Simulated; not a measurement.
Here is a calculation.

The input input.yaml:

```yaml
crystal:
  lattice:
    - [3.184, 0.0, 0.0]
    - [0.0, 3.184, 0.0]
    - [0.0, 0.0, 3.184]
  atoms:
    - { symbol: Ru, position: [0.5, 0.5, 0.5] }
    - { symbol: Nb, position: [0.0, 0.0, 0.0] }
hamiltonian:
  xc: rpbe
  pseudopotentials: { kind: paw }
  dispersion: d4
kpoints:
  mp_grid: { grid: [8, 8, 8] }
scf:
  occupations: { method: fermi_dirac, width: 0.05 }
output:
  forces: true
  stress: true
  eigenvalues: true
relax:
  f_tol: 0.01
  max_steps: 40
  cell: { stress_tol: 0.05 }
```

Potentials or basis: built-in PAW.

Launch:

```console
$ dft run input.yaml --threads 2 --pin off --max-ram 5632MiB --backend cpu --events-out ev --progress --plain --runs-dir out
```

**Question.** Predict the space group after relaxing (to 0.05 Å).

**Answer.** Pm-3m (No. 221).

**Question.** Predict the relaxed volume.

**Answer.** 15.73 Å³/atom.

Step by step:
```
step  energy change (eV)  largest force (eV/Å)  volume (Å³)
   1              0.0000                0.0000        32.28
   2             -0.0151                0.0000        31.53
   3             -0.0152                0.0000        31.46
   4             -0.0149                0.0000        31.46
```

Caveat: the plane-wave basis is chosen anew once the cell has moved, so the energies of steps on either side of that aren't comparable; pairwise dispersion overbinds metals, which lowers pressure and volume; the PAW data sets come from PBE, with cores solved anew for the run's functional, which leaves a small shift of forces and pressure.

The RPBE+D4 cell relaxation behind this (2 atoms in its input) took 4.9 s (wall time) on 2 threads of Arm Neoverse V1, with a peak memory of 0.31 GiB. The host was shared, so the time is rough. The program was a development build.
